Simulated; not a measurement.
TlI under changes of volume

One of the cells (36.991 Å³/atom); the others are scaled copies at fixed shape and fractional positions:

```xyz
2
Lattice="4.1980 0.0000 0.0000 0.0000 4.1980 0.0000 0.0000 0.0000 4.1980" Properties=species:S:1:pos:R:3 pbc="T T T"
Tl    0.0000    0.0000    0.0000
I     2.0990    2.0990    2.0990
```

```yaml
Program: an electronic-structure code
Functional: LDA
Potentials_or_basis: built-in PAW
Cutoff: "420 eV (not typed: the program's choice for these potentials)"
k_mesh: 6 × 6 × 6
Occupations: fermi-dirac, width 0.05 eV
Spin: no spin polarisation
```

```csv
volume (Å³/atom),energy over the lowest point (meV/atom),pressure (GPa),gap on the mesh (eV)
34.772,0.00,-0.9,1.24
35.511,?,?,?
36.251,12.62,-1.8,1.40
36.991,21.68,-2.1,1.47
37.731,32.27,-2.4,1.53
38.471,44.17,-2.7,1.59
39.211,57.23,-2.9,1.65
```

Q: What does the run at 35.511 Å³/atom give?

A: Energy over the lowest point 5.30 meV/atom; pressure -1.4 GPa; gap on the mesh 1.32 eV.

Worked out: A Birch-Murnaghan fit of order 3 (a polynomial in V^(-2/3)) to the other rows has no minimum within the range. It gives 5.31 meV/atom at 35.511 Å³/atom, against the run's 5.30, and -dE/dV = -1.4 GPa, against -1.4. A parabola through the other rows of the gap, of slope 3.77 eV per unit of ln V there, gives 1.32 eV, against the run's 1.32.

Energies are extrapolated to zero smearing.

Caveats: spin-orbit coupling is left out, which as a rule narrows the gap of such compounds by several tenths of an eV; the PAW data sets come from PBE, with cores solved anew for the run's functional, which leaves a small shift of forces and pressure.

A mesh can miss the band edges.

Timing: 7 timed runs behind this (LDA single point; inputs of 2 atoms) took 1.5 to 2.4 s of wall time each (median 1.9 s), on one thread of Intel Xeon at 2.3 GHz. Launch command: `dft run input.yaml --threads 1 --pin off --max-ram 3584MiB --backend cpu --events-out ev --progress --plain --runs-dir out`. The hosts were shared, so the times are rough. The program was a development build.
